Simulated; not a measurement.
GeSe:

```xyz
2
Lattice="0.0000 2.8085 2.8085 2.8085 0.0000 2.8085 2.8085 2.8085 0.0000" Properties=species:S:1:pos:R:3 pbc="T T T"
Se    2.8085    2.8085    2.8085
Ge    0.0000    0.0000    0.0000
```

Measurements of this composition are mostly on another form, of space group No. 62.

Base run:

| Item | Value |
| --- | --- |
| Program | unnamed code |
| Functional | PBEsol |
| Potentials or basis | all-electron LAPW, scalar-relativistic |
| Cutoff | 212 eV (chosen from the basis error) |
| Basis error allowed | 0.001 eV/atom |
| k mesh | 8 × 8 × 8 |
| Occupations | gaussian, width 0.02 eV |
| Spin | no spin polarisation |

Its results: band gap on the k mesh 0.20 eV, direct; pressure -1.9 GPa.

The run is repeated on the same cell with these changes: functional from PBEsol to RPBE. What comes out?

Band gap on the k mesh 0.12 eV, direct; pressure 3.2 GPa.

RPBE binds less tightly than PBEsol, so the same cell stands under more pressure.

A k mesh can miss the band edges.

Wall times with 2 atoms in the input: PBEsol single point, 5.2 s; RPBE single point, 5.3 s. They ran on one thread of Arm Neoverse V2. This isn't a like-for-like benchmark. The hosts were shared, and the program was a development build.
